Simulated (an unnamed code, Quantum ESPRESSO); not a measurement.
**Fitting the PBEsol energy curve of Li3ClO**

```xyz
5
Lattice="3.9083 0.0000 0.0000 0.0000 3.9083 0.0000 0.0000 0.0000 3.9083" Properties=species:S:1:pos:R:3 pbc="T T T"
Cl    0.0000    0.0000    0.0000
O     1.9542    1.9542    1.9542
Li    1.9542    1.9542    0.0000
Li    1.9542    0.0000    1.9542
Li    0.0000    1.9542    1.9542
```

The cell comes from a database or a generator and needn't be the stable form of this composition.

The cell was scaled at fixed shape and fractions and run with the unnamed code, all-electron LAPW, scalar-relativistic; PBEsol, k mesh 7 × 7 × 7 on the cell of 5 atoms, fermi-dirac occupations of 0.05 eV, no spin polarisation, no spin-orbit coupling. Energies are those that the program minimises, any entropy of the smearing included.

```tsv
V (Å³/atom)	energy over the lowest row (meV/atom)
11.2236	0.000
11.4624	0.246
11.7012	2.138
11.9400	5.503
12.1788	?
12.4176	16.089
12.6564	23.055
```

**Question.** Fit the third-order Birch-Murnaghan form, give V0, B0 and B′, and predict the energy left open.

**Answer.** With y = (V0/V)^(2/3), E = E0 + (9 V0 B0/16) [(y - 1)³ B′ + (y - 1)² (6 - 4y)]. Least squares through the rows shown give V0 = 11.3081 Å³/atom, E0 = -0.112 meV, B0 = 55.84 GPa (1 eV/Å³ = 160.218 GPa) and B′ = 4.05, with a largest miss of 0.003 meV. At V = 12.1788 the form with these constants gives 10.197 meV; the run gave 10.198 meV an atom. Other set-ups at this level, from all their volumes (Å³/atom, GPa): Quantum ESPRESSO, GBRV 1.5 PBEsol: V0 11.329, B0 55.92.

Wall time of the runs with 5 atoms in the input: PBEsol equation of state in the unnamed code, 14 s on 4 threads. They ran on Intel Xeon Platinum 8488C (Sapphire Rapids). The hosts were shared with other jobs. The unnamed code was a development build. The version of Quantum ESPRESSO was 7.5.
